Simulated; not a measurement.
Write the native input for the program that does the following.

```
Task                : phonons
Functional          : LDA
Potentials or basis : built-in PAW
Cutoff              : 420 eV (not typed: the program's choice for these potentials)
k mesh              : 5 × 7 × 7
Occupations         : fermi-dirac, width 0.05 eV
Spin                : no spin polarisation
```

The system is TiSi.

```xyz
2
Lattice="3.7989 0.0000 0.0000 0.0000 1.8067 2.1395 0.0000 -1.8067 2.1395" Properties=species:S:1:pos:R:3 pbc="T T T"
Ti    0.0000    0.0000    0.1919
Si    1.8995    0.0000    2.3819
```

The cell comes from a database or a generator and needn't be the stable form of this composition.

These files were run (other wordings do the same):

input.yaml

```yaml
crystal:
  lattice:
    - [3.798949, 0.0, 0.0]
    - [0.0, 1.806697, 2.139481]
    - [0.0, -1.806697, 2.139481]
  atoms:
    - { symbol: Ti, position: [0.0, 0.044836, 0.044836] }
    - { symbol: Si, position: [0.5, 0.556664, 0.556664] }
hamiltonian:
  xc: lda
  pseudopotentials: { kind: paw }
kpoints:
  mp_grid: { grid: [5, 7, 7] }
scf:
  occupations: { method: fermi_dirac, width: 0.05 }
phonons:
  method: dfpt
```

Potentials or basis: built-in PAW.

Command:

```bash
$ dft run input.yaml --threads 2 --pin off --max-ram 5632MiB --backend cpu --events-out ev --progress --plain --runs-dir out
```

It gave:

| Item | Value |
| --- | --- |
| Band gap on the k mesh | none (metal or under the smearing width) |
| Highest phonon frequency at Γ | 346 cm⁻¹ |

Run time: 4.8 s on 2 threads of Arm Neoverse V2, with other jobs on the host, peak memory 0.35 GiB.
